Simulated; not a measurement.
Space group Pm-3m (No. 221). a = 4.008 Å, b = 4.008 Å, c = 4.008 Å, α = 90.00°, β = 90.00°, γ = 90.00°
```json
{"atom": "Sc", "site": "1a", "symmetry": "m-3m", "x": "0.0000", "y": "0.0000", "z": "0.0000"}
{"atom": "Pd", "site": "3c", "symmetry": "4/mm.m", "x": "0.0000", "y": "0.5000", "z": "0.5000"}
```

Equation of state of this ScPd$_{3}$ structure (not necessarily the ground state), with shape and atoms relaxed at each volume where symmetry leaves them free. It has no gap at any of these volumes. Computed with DFT PBE, scalar-relativistic, plane waves, PAW.

Cutoff 420 eV; k points 10×10×10 on the computed 4-atom cell (Γ-centred); Gaussian smearing, width 0.10 eV; no spin polarisation.

```csv
V (Å³/atom),E − E(largest V) (meV/atom),P (GPa)
14.161,74.59,25.31
14.644,10.86,17.19
15.126,-30.46,10.40
15.609,-53.07,4.73
16.092,-60.05,-0.01
16.575,-53.94,-3.98
17.057,-36.84,-7.31
17.701,0.00,-10.91
```

Q: Fit a third-order Birch–Murnaghan equation to E(V).

A: V0 = 16.09 Å³/atom, B0 = 145 GPa, B0' = 4.9.

Cost: 8 runs of about 1.5 core-minutes in all, on Arm Neoverse V1 (shared hosts).